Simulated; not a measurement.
# NbAl3 (I4/mmm): a series of runs

One crystal, NbAl3, is run at these levels: PBEsol; tasks: band structure.

Program: an electronic-structure code. These are calculated values, not measurements. Logs are shortened: lines on timing, memory, paths and dates and some standing lists are left out, and cuts for length are marked.

### Step 1. The crystal as given

It takes space group I4/mmm (No. 139, tetragonal). The conventional cell has a = 3.834 Å, b = 3.834 Å, c = 8.585 Å, α = 90.00°, β = 90.00°, γ = 90.00°. Around Nb (site symmetry 4/mmm) lie 12 Al at 2.71 to 2.88 Å. Al (site symmetry -4m2) has 8 Al at 2.71 to 2.88 Å and 4 Nb at 2.88 Å as nearest neighbours. Al (site symmetry 4/mmm) is surrounded by 4 Nb at 2.71 Å and 8 Al at 2.88 Å.

The cell comes from a database or a generator and needn't be the stable form of this composition.

### Step 2. Band structure, PBEsol

Input file input.yaml:

```yaml
crystal:
  lattice:
    - [-1.9169829227, 1.9169829227, 4.2924503537]
    - [1.9169829227, -1.9169829227, 4.2924503537]
    - [1.9169829227, 1.9169829227, -4.2924503537]
  atoms:
    - { symbol: Nb, position: [0.0, 0.0, 0.0] }
    - { symbol: Al, position: [0.25, 0.75, 0.5] }
    - { symbol: Al, position: [0.75, 0.25, 0.5] }
    - { symbol: Al, position: [0.5, 0.5, 0.0] }
kpoints:
  mp_grid: { grid: [8, 8, 8] }
  band_path:
    path:
      - [0.0, 0.0, 0.0]
      - [0.0, 0.0, 0.5]
      - [-0.0997231368, 0.0997231368, 0.5]
      - [-0.2998615684, 0.2998615684, 0.2998615684]
      - [0.0, 0.0, 0.0]
      - [0.5, 0.5, -0.5]
      - [0.2998615684, 0.7001384316, -0.2998615684]
      - [0.0, 0.5, 0.0]
    npoints: 12
scf:
  occupations: { method: fermi_dirac, width: 0.05 }
hamiltonian:
  xc: pbesol
  pseudopotentials: { kind: all_electron, lapw: { basis_error: 0.002 } }
output:
  forces: true
  stress: true
  eigenvalues: true
```

Potentials or basis: all-electron LAPW, scalar-relativistic.

Run with:

```bash
dft run input.yaml --threads 2 --pin off --max-ram 8192MiB --backend cpu --events-out ev --progress --plain --runs-dir out
```

Log:

```text
Warning: RAYON_NUM_THREADS=2 ignored (pool sized by the plan → 2); use --threads N
LAPW: plane waves up to 7.055 Å⁻¹, error target 2.0e-3 eV per atom; small_component_spin mean_spin; Al in spheres of 1.226 Å, 11 of its electrons in bands, Dirac shells []; Nb in spheres of 1.485 Å, 23 of its electrons in bands, Dirac shells [] (how accurate: hamiltonian.pseudopotentials.lapw.basis_error, Limitations)
Engine: dft, aarch64-unknown-linux-gnu
Pseudopotentials: kind: all_electron
Pseudopotential: Nb, LAPW, valence charge 23, lapw/all_electron/scalar/gaussian/Nb, Koelling and Harmon's equation, gaussian nucleus
Pseudopotential: Al, LAPW, valence charge 11, lapw/all_electron/scalar/gaussian/Al, Koelling and Harmon's equation, gaussian nucleus
Functional definition: PBEsol
  exchange = pbesol_x
  correlation = pbesol_c
Crystal: 4 atoms, lattice volume = 63.096 Å³
Basis set: ecut = 189.6221748574536 eV, 373 PW (Γ), FFT grids on a1+a3, a2+a3, a3, exchange–correlation at level 2
Bands: 34, of which v1, the nominal top of the filled ones, is band 28 counted from 1 (27 counted from 0)
Symmetry: 16 space group operations
Space group: I4/mmm (ITA 139), of the structure as read, at distance tolerance 4.0e-5 Å
k-points: 59 of 512
Non-local potential: Nb, projectors of the file, none
Non-local potential: Al, projectors of the file, none
Initial density: superposition of atomic densities (chi_scale 0.1, normalization cell, long waves kept (reshape's long-wave potential 0.00 eV rms))
Initial wavefunctions: plane waves of lowest kinetic energy (no species holds an atomic orbital)
Functional: x = pbesol(κ = 0.804, μ = 0.12345679012345678), c = pbesol(β = 0.046)
iter 1 solved again at ethr=1.62e-3 eV; its pass at ethr=1.00e-1 eV (dr2=9.10e-1 eV) is discarded
SCF iter   1: F=—  HF=-123675.105469 eV  |F-HF|=—  |Δ(HF+E_count)|=         —  Δρ=3.41e-2  dr2=9.12e-1  ethr=1.62e-3  ⟨swp⟩=2.0  Hψ=13506  notcnv=0
preconditioner: auto → Kerker (q_TF=auto, 2.675 Å⁻¹)  [metal: Δε(μ)=0.053 eV  Ē_g=6.966 eV  σ=0.050 eV  W_gap=0.26  n_scr=14 (ndim 8)  ℏωp=17.5 eV  f_vac=0.000  D(μ)=0.59/eV (n_scr^D=0)]
SCF iter   2: F=—  HF=-123674.501709 eV  |F-HF|=—  |Δ(HF+E_count)|=   6.04e-1  Δρ=1.90e-2  dr2=4.38e-1  ethr=1.62e-3  ⟨swp⟩=3.0  Hψ=6296  notcnv=0
SCF iter   3: F=—  HF=-123674.376618 eV  |F-HF|=—  |Δ(HF+E_count)|=   1.25e-1  Δρ=1.26e-2  dr2=1.00e-1  ethr=7.82e-4  ⟨swp⟩=2.0  Hψ=5781  notcnv=0
iter 4 solved again at ethr=1.69e-5 eV; its pass at ethr=1.79e-4 eV (dr2=9.44e-3 eV) is discarded
SCF iter   4: F=—  HF=-123674.343336 eV  |F-HF|=—  |Δ(HF+E_count)|=         —  Δρ=3.12e-3  dr2=9.42e-3  ethr=1.69e-5  ⟨swp⟩=2.0  Hψ=9913  notcnv=0
the basis was enlarged: its passes take 453.1 KiB over the memory plan, 2 of 2 planned eigensolver slots
SCF iter   5: F=—  HF=-123674.343458 eV  |F-HF|=—  |Δ(HF+E_count)|=   1.23e-4  Δρ=1.54e-3  dr2=3.14e-3  ethr=1.68e-5  ⟨swp⟩=2.2  Hψ=5661  notcnv=0
SCF iter   6: F=—  HF=-123674.342099 eV  |F-HF|=—  |Δ(HF+E_count)|=   1.36e-3  Δρ=6.95e-4  dr2=6.88e-4  ethr=5.61e-6  ⟨swp⟩=2.0  Hψ=5618  notcnv=0
SCF iter   7: F=—  HF=-123674.341789 eV  |F-HF|=—  |Δ(HF+E_count)|=   3.10e-4  Δρ=1.26e-4  dr2=2.01e-5  ethr=1.23e-6  ⟨swp⟩=2.0  Hψ=5618  notcnv=0
SCF iter   8: F=—  HF=-123674.341787 eV  |F-HF|=—  |Δ(HF+E_count)|=   1.97e-6  Δρ=2.05e-5  dr2=2.21e-7  ethr=3.58e-8  ⟨swp⟩=2.0  Hψ=5616  notcnv=0
SCF iter   9: F=—  HF=-123674.341787 eV  |F-HF|=—  |Δ(HF+E_count)|=   2.66e-8  Δρ=1.73e-5  dr2=5.21e-7  ethr=3.96e-10  ⟨swp⟩=2.8  Hψ=5722  notcnv=0
SCF iter  10: F=-123674.341787 eV  HF=-123674.341787 eV  |F-HF|=1.34e-7  |Δ(HF+E_count)|=   9.16e-8  Δρ=7.32e-6  dr2=9.33e-8  ethr=3.96e-10  ⟨swp⟩=2.0  Hψ=5616  notcnv=0
SCF 1 converged in 10 iterations: F = -123674.341787 eV  dr2 = 9.33e-8
NSCF: frozen V_eff on 85 k-points
SCF converged after 10 iterations
Free energy (F): -123674.341787 eV
Harris-Foulkes:  -123674.341787 eV  (|F-HF|=1.34e-7)
Internal energy: -123674.338496 eV  (E = F + TS)
E sigma→0 (E₀):  -123674.340141 eV
Entropy (-TS):   -0.003291 eV (-0.823 meV/atom)
Fermi energy:    13.413264 eV
--- Per-component energies (eV) ---
  E_band       = -3290.245169
  E_kinetic    = 127292.458188
  E_xc         = -4666.340349
  E_electrostatic = -246300.456335  (all electrons and nuclei)
  E_smearing   = -0.003291  (= −TS)
  E_closure    = 0.000000  (closes the sum)
  E_atoms      = -123649.470818  (free atoms, spherical and without spin; not in F)
  Σ components = -123674.341787   (vs F -123674.341787, Δ=0.00e0)
  Basis errors (estimates in eV, not in F): energy 6.5e-4 per atom: plane waves 5.7e-4 (3.1e-4 summed), levels above the bands 3.6e-43, relativity 5.1e-9, radial functions 7.9e-5, core shells 1.3e-6; eigenvalues (radial functions only) 2.7e-6; not estimated: angular momenta, meshes, grids; target (lapw.basis_error) 2.0e-3; muffin-tin radii Al 1.226 Å, Nb 1.485 Å
--- Forces (eV/Å), atoms counted from 1 ---
  atom   1  Nb     0.00000000     0.00000000     0.00000000
  atom   2  Al    -0.00000000    -0.00000000    -0.00000000
  atom   3  Al     0.00000000     0.00000000     0.00000000
  atom   4  Al     0.00000000     0.00000000    -0.00000000
  max |Σ_I F_I| component: 3.25e-19 eV/Å
--- Stress (GPa, compression-positive) ---
       -1.129098       0.000000       0.000000
        0.000000      -1.129098       0.000000
        0.000000       0.000000      -0.814763
  P = ⅓ Tr σ = -1.0243 GPa (-10.243 kbar)
--- Band table (eV; the first three rows and the last of 59) ---
  k-point 0: bands = ["-179.0362", "-179.0015", "-178.9983", "-178.9896", "-178.9896", "-89.2541", "-89.1016", "-89.0974", "-50.9779", "-50.9106", "-50.9106", "-50.7944", "-50.7944", "-50.7736", "-50.7736", "-50.7602", "-50.7565", "-41.0364", "-17.2444", "-17.2444", "-17.0910", "2.9649", "9.5685", "10.5695", "10.6852", "11.2958", "11.2958", "13.4448", "15.0100", "15.0100", "15.2651", "15.6362", "17.8597", "17.8597"]
  k-point 1: bands = ["-179.0362", "-179.0015", "-178.9983", "-178.9896", "-178.9896", "-89.2541", "-89.1012", "-89.0977", "-50.9779", "-50.9107", "-50.9107", "-50.7947", "-50.7911", "-50.7770", "-50.7733", "-50.7600", "-50.7568", "-41.0354", "-17.2548", "-17.2530", "-17.0895", "3.3081", "9.8712", "9.9899", "10.5042", "10.6275", "11.9480", "12.2139", "15.1355", "15.3111", "15.3456", "16.2960", "17.8054", "18.1115"]
  k-point 2: bands = ["-179.0362", "-179.0015", "-178.9983", "-178.9896", "-178.9896", "-89.2541", "-89.1005", "-89.0984", "-50.9779", "-50.9108", "-50.9107", "-50.7953", "-50.7851", "-50.7831", "-50.7727", "-50.7594", "-50.7574", "-41.0333", "-17.2778", "-17.2737", "-17.0860", "4.2885", "9.3222", "9.5105", "10.1430", "10.5851", "10.9547", "12.1116", "15.2221", "15.3286", "15.6184", "16.5760", "17.1199", "17.6703"]
  k-point 58: bands = ["-179.0362", "-179.0015", "-178.9983", "-178.9896", "-178.9896", "-89.2541", "-89.1016", "-89.0974", "-50.9776", "-50.9107", "-50.9107", "-50.7943", "-50.7943", "-50.7737", "-50.7737", "-50.7607", "-50.7565", "-41.0360", "-17.2450", "-17.2450", "-17.1000", "4.7703", "5.3705", "10.1589", "12.2903", "12.2903", "12.3750", "13.2871", "13.2871", "13.6057", "16.4304", "18.7345", "18.7428", "18.9968"]
```

Run time: 15 s. Hardware: 2 threads of Arm Neoverse V2, shared host; peak memory 0.39 GiB.

Results:

* Free energy: -123674.3418 eV
* Pressure: -1.0 GPa
* Band gap along the path: none (metal or under the smearing width)

Levels at the corners of the path, in eV from the Fermi level:
| point | band 26 | band 27 | band 28 | band 29 | band 30 | band 31 |
| --- | --- | --- | --- | --- | --- | --- |
| Γ | -2.12 | -2.12 | 0.03 | 1.60 | 1.60 | 1.85 |
| X | -2.88 | -2.69 | -2.08 | 1.55 | 1.70 | 2.64 |
| Y | -2.78 | -2.13 | -1.95 | 1.25 | 1.74 | 2.08 |
| S | -1.71 | -1.32 | -0.27 | 1.14 | 1.98 | 2.66 |
| Γ | -2.12 | -2.12 | 0.03 | 1.60 | 1.60 | 1.85 |
| Z | -1.12 | -1.04 | -0.13 | -0.13 | 0.19 | 3.02 |
| S1 | -1.71 | -1.32 | -0.27 | 1.14 | 1.98 | 2.66 |
| N | -2.16 | -1.29 | -0.37 | 1.50 | 1.81 | 2.76 |

Caveat: the k mesh is thin for a metal, which can move the energy by tens of meV per atom.

### Step 3. Band structure, PBEsol, spin-orbit coupling, no magnetisation

input.yaml, as its differences from that of step 2:

```diff
@@ -28,2 +28,5 @@
   pseudopotentials: { kind: all_electron, lapw: { basis_error: 0.002 } }
+magnetization:
+  noncollinear: true
+  spin_orbit: true
 output:
```

Potentials or basis: all-electron LAPW, relativistic spinors.

Run with:

```bash
dft run input.yaml --threads 2 --pin off --max-ram 8192MiB --backend cpu --events-out ev --progress --plain --runs-dir out
```

Run time: 2.3 min. Hardware: 2 threads of Arm Neoverse V2, shared host; peak memory 0.79 GiB.

Results (log left out):

* Free energy: -123687.9764 eV
* Pressure: -1.0 GPa
* Band gap along the path: none (metal or under the smearing width)

Stress tensor (GPa, compression positive):
```
-1.13  0.00  0.00
 0.00 -1.13  0.00
 0.00  0.00 -0.82
```

Levels at the corners of the path, in eV from the Fermi level:
| point | band 54 | band 55 | band 56 | band 57 | band 58 | band 59 |
| --- | --- | --- | --- | --- | --- | --- |
| Γ | -2.11 | 0.03 | 0.03 | 1.53 | 1.53 | 1.65 |
| X | -2.69 | -2.08 | -2.08 | 1.54 | 1.54 | 1.70 |
| Y | -2.13 | -1.95 | -1.95 | 1.25 | 1.25 | 1.74 |
| S | -1.33 | -0.27 | -0.27 | 1.14 | 1.14 | 1.98 |
| Γ | -2.11 | 0.03 | 0.03 | 1.53 | 1.53 | 1.65 |
| Z | -1.04 | -0.15 | -0.15 | -0.11 | -0.11 | 0.20 |
| S1 | -1.33 | -0.27 | -0.27 | 1.14 | 1.14 | 1.98 |
| N | -1.29 | -0.37 | -0.37 | 1.50 | 1.50 | 1.80 |

Caveat: the k mesh is thin for a metal, which can move the energy by tens of meV per atom.
